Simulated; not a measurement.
**Two states of LaFeAsO**

```
CELL_PARAMETERS angstrom
4.01433 0.00000 0.00000
0.00000 4.01433 0.00000
0.00000 0.00000 8.69541
ATOMIC_POSITIONS crystal
La 0.25000 0.25000 0.14154
La 0.75000 0.75000 0.85846
Fe 0.75000 0.25000 0.50000
Fe 0.25000 0.75000 0.50000
As 0.25000 0.25000 0.65120
As 0.75000 0.75000 0.34880
O 0.75000 0.25000 0.00000
O 0.25000 0.75000 0.00000
```

Level: PBE, with U_eff = 4.93 eV on Fe d (all-electron-ortho-atomic projectors); 420 eV; 6×6×3 Γ-centred mesh; fermi-dirac occupations (width 0.1191 eV); the program, fixed geometry.

State A: Fe3 up, Fe4 up (collinear spin). State B: Fe3 up, Fe4 down (collinear spin).

Which state is lower, and how do they differ?

State B is lower by 26.7 meV an atom at zero smearing; in free energy at this smearing B lies -25.2 meV an atom from A.

| state | free energy (meV/atom) | largest moment in a small sphere (μB) | net moment (μB/cell) | gap on mesh (eV) | pressure (GPa) | largest force (eV/Å) |
| --- | --- | --- | --- | --- | --- | --- |
| A | 25.2 | 2.84 | 6.15 | metal | 10.9 | 1.89 |
| B | 0.0 | 2.80 | 0.00 | metal | 10.3 | 1.26 |

Origin: a database entry at a rescaled volume. Caveats: another magnetic order, which this cell may not hold, can open a gap; atoms or cell far from equilibrium; the state breaks the symmetry of the cell.

Time and hardware: of two timed runs behind this (inputs of 8 atoms), the shorter took 3.1 min of wall time and the longer 3.2 min, on 2 threads (processor not recorded). The program was a development build.
